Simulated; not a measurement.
# Na: the effect of functional

The system is Na.

```xyz
2
Lattice="3.7670 0.0000 0.0000 -1.8835 3.2623 0.0000 0.0000 0.0000 6.1540" Properties=species:S:1:pos:R:3 pbc="T T T"
Na    1.8835    1.0874    4.6155
Na    0.0000    2.1749    1.5385
```

This isn't the form of Na at room conditions, which is bcc.

Alike in all runs:

- Program: an electronic-structure code
- Task: band structure
- Potentials or basis: all-electron LAPW, scalar-relativistic
- Basis error allowed: 0.001 eV/atom
- k mesh: 8 × 8 × 5
- Occupations: fermi-dirac, width 0.05 eV
- Spin: no spin polarisation

```tsv
functional	cutoff	pressure (GPa)
PBEsol	71 eV (chosen from the basis error)	-0.3
LDA	72 eV (chosen from the basis error)	?
r2SCAN	71 eV (chosen from the basis error)	0.0
```

What does the run with functional LDA give?

Pressure -0.9 GPa.

Wall time of the runs with 2 atoms in the input: PBEsol band structure, 3 s; LDA band structure, 3 s; r2SCAN band structure, 3.9 s. They ran on one thread of Arm Neoverse V1. This isn't a like-for-like benchmark. The hosts were shared, and the program was a development build.
